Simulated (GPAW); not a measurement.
A run of GPAW 26.7.0:

File run.py:

```python
import numpy as np
from ase import Atoms
from ase.dft.bandgap import bandgap
from ase.io import write
from ase.units import GPa
from gpaw import GPAW, PW, setup_paths
from gpaw.spinorbit import soc_eigenstates

setup_paths.insert(0, '.')

atoms = Atoms(['Rh', 'Rh', 'Rh', 'Ti'],
              cell=[[3.822, 0.0, 0.0],
                    [0.0, 3.822, 0.0],
                    [0.0, 0.0, 3.822]],
              scaled_positions=[[0.5, 0.5, 0.0],
                                [0.5, 0.0, 0.5],
                                [0.0, 0.5, 0.5],
                                [0.0, 0.0, 0.0]],
              pbc=True)

calc = GPAW(mode=PW(600),
            xc='PBEsol',
            kpts={'size': (7, 7, 7), 'gamma': True},
            occupations={'name': 'fermi-dirac', 'width': 0.05},
            nbands=50,
            convergence={'density': 1e-05, 'energy': 1e-05},
            maxiter=150,
            txt='gpaw.txt')
atoms.calc = calc
energy = atoms.get_potential_energy()
forces = atoms.get_forces()
stress = atoms.get_stress()
calc.write('gs.gpw')
write('result.traj', atoms)
print(f'Energy: {energy:.6f} eV')
print('Forces (eV/A):')
print(forces.round(4))
print('Stress (GPa):', (stress / GPa).round(3))
print('Fermi level:', round(calc.get_fermi_level(), 4), 'eV')
print(f'Gap: {bandgap(calc)[0]:.4f} eV, direct: {bandgap(calc, direct=True)[0]:.4f} eV')

path = atoms.cell.bandpath('GXMGRX,MR', npoints=60, eps=1e-4)
bs_calc = calc.fixed_density(kpts=path, symmetry='off', nbands=69,
                             convergence={'bands': 'CBM+6.0', 'eigenstates': 1e-6}, txt='bands.txt')
bs = bs_calc.band_structure()
bs.write('bs.json')
print(f'Gap on the path: {bandgap(bs_calc)[0]:.4f} eV')

soc = soc_eigenstates(bs_calc, theta=90, phi=45)
np.savetxt('soc_bands.dat', soc.eigenvalues(), fmt='%.4f')
mesh = soc_eigenstates('gs.gpw', theta=90, phi=45)
np.savetxt('soc_mesh.dat', mesh.eigenvalues(), fmt='%.4f')
print('Fermi level with spin-orbit coupling:', round(mesh.fermi_level, 4), 'eV')
```

Potentials or basis: PAW data sets generated in the run's folder for this functional, pw.

Command:

```bash
$ gpaw-setup -f PBEsol Rh Ti
$ OMP_NUM_THREADS=1 python run.py
```

Hardware: 1 thread of Arm Neoverse V2 (shared host).

Task: Estimate the wall time of this run.

Result: It took 120 s on 1 thread of Arm Neoverse V2, with other jobs on the host, peak memory 0.54 GiB. Counts: scf iterations 18, plane waves 1876, bands 50, k points 20.
